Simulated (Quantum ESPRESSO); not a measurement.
Crystal: AgI (Iodargyrite).

```xyz
4
Lattice="4.5900 0.0000 0.0000 -2.2950 3.9751 0.0000 0.0000 0.0000 7.5200" Properties=species:S:1:pos:R:3 pbc="T T T"
I     0.0000    2.6500    3.7600
I     2.2950    1.3250    0.0000
Ag    0.0000    2.6500    0.9776
Ag    2.2950    1.3250    4.7376
```

```yaml
Program: Quantum ESPRESSO 7.5
Task: phonons
Functional: PBEsol
Potentials_or_basis: JTH 2.0 PBE
Cutoff: 490 eV
Density_cutoff: 2939 eV
k_mesh: 4 × 4 × 2, shifted
Occupations: fermi-dirac, width 0.05 eV
Spin: no spin polarisation
Mixing_beta: 0.5
Most_SCF_iterations: 120
SCF_threshold: 8e-10 Ry
```

The atoms were relaxed first, and the response was taken there.

```
I Ag
1.0
     4.59000    0.00000    0.00000
    -2.29500    3.97506    0.00000
     0.00000    0.00000    7.52000
I Ag
2 2
Direct
  0.33333 0.66667 0.50184
  0.66667 0.33333 0.00184
  0.33333 0.66667 0.12816
  0.66667 0.33333 0.62816
```

The first run showed a gap, so the response started from a second, tighter run with fixed occupations.

At Γ the optical frequencies without the macroscopic field are 21 21 79 106 106 107 110 110 122 cm⁻¹, at a pressure of -0.3 GPa.

Task: How do the modes respond when the cell is scaled evenly, at fixed shape?

Result: The highest of these modes has a Grüneisen parameter of 2.29. None of the listed modes softens on compression. Real pressure also changes the shape of this cell, most of all in layered crystals, so these aren't the shifts under hydrostatic load.

Frequencies at 99 % and 101 % of the volume (pressures 0.1 and -0.6 GPa), ions relaxed:
| mode | 99 % (cm⁻¹) | 101 % (cm⁻¹) | Grüneisen parameter |
| --- | --- | --- | --- |
| 6 | 80.0 | 78.0 | 1.27 |
| 7 | 108.7 | 102.8 | 2.78 |
| 8 | 108.7 | 102.8 | 2.78 |
| 9 | 110.3 | 104.2 | 2.83 |
| 10 | 113.6 | 107.2 | 2.88 |
| 11 | 113.6 | 107.2 | 2.88 |
| 12 | 124.7 | 119.1 | 2.29 |

Modes are matched by their order; those that don't vary smoothly over the three volumes are left out.

Caveat: the k mesh is coarse; the potentials were made for another functional, which shifts forces and pressure; the cutoff is low for these files, which shifts pressure and relaxed volume.

The PBEsol phonon run behind this needed 19 min of wall time on one thread of Intel Xeon 6975P-C (Granite Rapids). The host was shared, so the time is rough.
